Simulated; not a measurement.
Input and command of a calculation (plane waves; scalar-relativistic PAW potentials unless the input names others):

```yaml
crystal:
  lattice:
    - [-5.1053779179, 0.0, 0.0]
    - [-2.5526889589, -4.4213869728, 0.0]
    - [0.0, 0.0, 17.170093674]
  atoms:
    - { symbol: Si, position: [0.5, 0.5, 0.56924664] }
    - { symbol: Si, position: [0.5, 0.5, 0.2439690415] }
    - { symbol: Si, position: [1.0, 0.5, 0.0271173091] }
    - { symbol: Si, position: [1.0, 0.5, 0.3523949077] }
    - { symbol: Si, position: [0.5, 1.0, 0.4608207739] }
    - { symbol: Si, position: [0.5, 1.0, 0.1355431753] }
    - { symbol: O, position: [0.2080197032, 0.2080197032, 0.0813302422] }
    - { symbol: O, position: [0.2080197032, 0.2080197032, 0.4066078408] }
    - { symbol: O, position: [0.7919802968, 0.4160394063, 0.6234595731] }
    - { symbol: O, position: [0.7919802968, 0.4160394063, 0.2981819746] }
    - { symbol: O, position: [0.4160394063, 0.7919802968, 0.5150337069] }
    - { symbol: O, position: [0.4160394063, 0.7919802968, 0.1897561084] }
    - { symbol: O, position: [0.7919802968, 0.7919802968, 0.0813302422] }
    - { symbol: O, position: [0.7919802968, 0.7919802968, 0.4066078408] }
    - { symbol: O, position: [0.2080197032, 0.5839605937, 0.6234595731] }
    - { symbol: O, position: [0.2080197032, 0.5839605937, 0.2981819746] }
    - { symbol: O, position: [0.5839605937, 0.2080197032, 0.5150337069] }
    - { symbol: O, position: [0.5839605937, 0.2080197032, 0.1897561084] }
basis:
  ecutwfc: 420
kpoints:
  mp_grid: { grid: [5, 5, 2] }
hamiltonian:
  xc: pbe
scf:
  max_iter: 60
output:
  forces: true
  eigenvalues: true
  stress: true
```

```bash
dft run input.yaml --threads 2 --pin off --max-ram 5120MiB --backend cpu --events-out ev --progress --plain --runs-dir out
```

**Question.** What is wrong with this input?

**Answer.** The program refuses it, because of no occupation method (scf.occupations: {"method": "gaussian", "width": 0.05} → not typed). With the sound run's settings it is accepted.

Abridged log:
```
Error: YAML parse error: `scf.occupations.method` is required: fixed only where the cell keeps a band gap throughout the run, explicit beside scf.occupations.values (under evaluate: without them), else a smearing such as fermi_dirac (scf.occupations.width is optional; its entry in the input reference gives the default)
```